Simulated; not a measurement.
A plane-wave DFT run (scalar-relativistic PAW potentials unless the input names others): input and command.

```yaml
crystal:
  lattice:
    - [4.67, -2.071, 0.0]
    - [4.67, 2.071, 0.0]
    - [-1.7635559969, 0.0, 5.5830901162]
  atoms:
    - { symbol: Ti, position: [0.0, 0.0, 0.5] }
    - { symbol: Ti, position: [0.336, 0.336, 0.164] }
    - { symbol: Ti, position: [0.664, 0.664, 0.836] }
    - { symbol: Ti, position: [0.34, 0.34, 0.6666] }
    - { symbol: Ti, position: [0.66, 0.66, 0.3334] }
    - { symbol: O, position: [0.181, 0.181, 0.324] }
    - { symbol: O, position: [0.819, 0.819, 0.676] }
    - { symbol: O, position: [0.165, 0.165, 0.819] }
    - { symbol: O, position: [0.835, 0.835, 0.181] }
    - { symbol: O, position: [0.5, 0.5, 0.0] }
basis:
  ecutwfc: 420
kpoints:
  mp_grid: { grid: [10, 10, 6] }
hamiltonian:
  xc: pbe
scf:
  occupations: { method: gaussian, width: 0.1 }
  max_iter: 80
output:
  forces: true
  eigenvalues: true
  stress: true
ENCUT: 0.3
```

```bash
dft run input.yaml --threads 2 --pin off --max-ram 5120MiB --backend cpu --events-out ev --progress --plain --runs-dir out
```

Q: Will this input run?

A: The program refuses it, because of a keyword of another program (ENCUT: not typed → 0.3). Without that key it is accepted.

Abridged log:
```
Error: YAML parse error: error: line 30 column 1: unknown field `ENCUT`, expected one of crystal, accuracy, basis, kpoints, hamiltonian, magnetization, projection, total_charge, correlation, batch, efield, external_charges, scf, relax, neb, saddle, md, ramp, phonons, dielectric, real_time, elastic, magnetic_configurations, gw, evaluate, workflow, output, checkpoint, execution
  --> <input>:30:1
   |
28 |   eigenvalues: true
29 |   stress: true
30 | ENCUT: 0.3
   | ^ unknown field `ENCUT`, expected one of crystal, accuracy, basis, kpoints, hamiltonian, magnetization, projection, total_charge, correlation, batch, efield, external_charges, scf, relax, neb, saddle, md, ramp, phonons, dielectric, real_time, elastic, magnetic_configurations, gw, evaluate, workflow, output, checkpoint, execution
```